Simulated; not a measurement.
**ZrGeSe under pressure: fit and missing row**

ZrGeSe, P4/nmm, a = 3.719 Å, c = 8.375 Å. The structure is a COD entry; whether it is the stable form wasn't checked. The program: r2SCAN, PAW, 500 eV, Γ-centred 10×10×4 mesh on 6 atoms, Gaussian smearing 0.10 eV; no spin polarisation. Cell and atoms are relaxed at each pressure, and no other structure is tried, so the rows at high pressure may lie past a change of phase.

| V (Å³/atom) | P (GPa) |
| --- | --- |
| 14.953 | 50.00 |
| 16.479 | 24.99 |
| 17.660 | 12.00 |
| ? | 3.99 |
| 19.135 | 0.96 |
| 19.301 | -0.02 |
| 19.490 | -1.03 |

Problem. Take V0 = 19.301 Å³/atom, count pressures from its P0 = -0.02 GPa, fit the third-order Birch–Murnaghan form to the other rows, and predict the missing volume.

Solution. With the Eulerian strain f = ½[(V0/V)^(2/3) − 1] and y = (P − P0)/[3f(1 + 2f)^(5/2)], the form is the line y = B0 + 1.5 B0 (B0′ − 4) f. Rows (f, y): 0.09275, 117.5; 0.05557, 115.3; 0.03051, 113.2; 0.00289, 111.4; -0.00324, 105.6. Means f = 0.03570, y = 112.60; Σ(Δf)² = 0.006269, ΣΔfΔy = 0.6420; the slope is their ratio. y = 108.9 + 102.4 f GPa, so B0 = 108.9 GPa and B0′ = 4 + 2 × (102.4)/(3 × 108.9) = 4.63. P = 3.99 GPa is met at f = 0.01147 (y = 110.07), so V = V0 (1 + 2f)^(−3/2) = 18.655 Å³/atom. The run gave 18.661 Å³/atom, so the fit is 0.006 Å³/atom too low, within the rms miss on the fitted rows (0.012 Å³/atom). With a term in f² added B0′ becomes 5.19, so this figure hangs on the form.

The mesh isn't the same in all rows (10×10×4, 10×10×6).

Timing: 7 of the runs behind this (inputs of 6 atoms) took 3.9 to 11 min of wall time each (median 5.2 min), on one thread of Arm Neoverse N1 or Arm Neoverse V1. Of these: r2SCAN cell relaxation, 11 min. Launch command: `dft run input.yaml --threads 1 --pin off --max-ram 2560MiB --backend cpu --events-out ev --progress --plain --runs-dir out`. The hosts were shared with other jobs. The program was a development build.
